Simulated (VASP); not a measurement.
SnS:

```
Sn S
1.0
     0.00000    2.90000    2.90000
     2.90000    0.00000    2.90000
     2.90000    2.90000    0.00000
Sn S
1 1
Direct
  0.50000 0.50000 0.50000
  0.00000 0.00000 0.00000
```

Measurements of this composition are mostly on another form, of space group No. 62.

Program: VASP 6.6.1. Alike in all runs: cell as given.

Task: Order these runs on this cell by their pressure, lowest first.
A. level PBEsol; potentials or basis VASP PAW PBE potentials, release 64 (Sn_d, S); spin off; k mesh 8 × 8 × 8; cutoff (eV) 520; smearing gaussian 0.1 eV
B. level LDA; potentials or basis VASP PAW LDA potentials, release 64 (Sn_d, S); spin SOC, no magnetisation; k mesh 6 × 6 × 6; cutoff (eV) 520; smearing gaussian 0.02 eV; ladder free
C. level vdW-DF2; potentials or basis VASP PAW PBE potentials, release 64 (Sn_d, S); spin off; k mesh 6 × 6 × 6; cutoff (eV) 520; smearing fermi-dirac 0.1 eV; other keys k = 6 × 6 × 6; NBANDS = 22
D. level PBE; potentials or basis VASP PAW PBE potentials, release 64 (Sn_d, S); spin SOC, no magnetisation; k mesh 10 × 10 × 10; cutoff (eV) 750; smearing gaussian 0.02 eV

Result: B (-3.7 GPa), A (-1.8 GPa), D (1.4 GPa), C (7.2 GPa).

Caveats: the PAW data sets were made with another functional, which shifts forces and pressure a little (some runs).

Cost: 4 timed runs behind this (inputs of 2 atoms) took 16 s to 5.2 min of wall time each, on 1 to 2 MPI ranks of Intel Xeon 6975P-C (Granite Rapids) or Intel Xeon Platinum 8488C (Sapphire Rapids). Among them: PBEsol single point, 16 s on one MPI rank; PBE single point with spin-orbit coupling, 5.2 min on one MPI rank. This isn't a like-for-like benchmark. The hosts were shared with other jobs, which can slow a run.
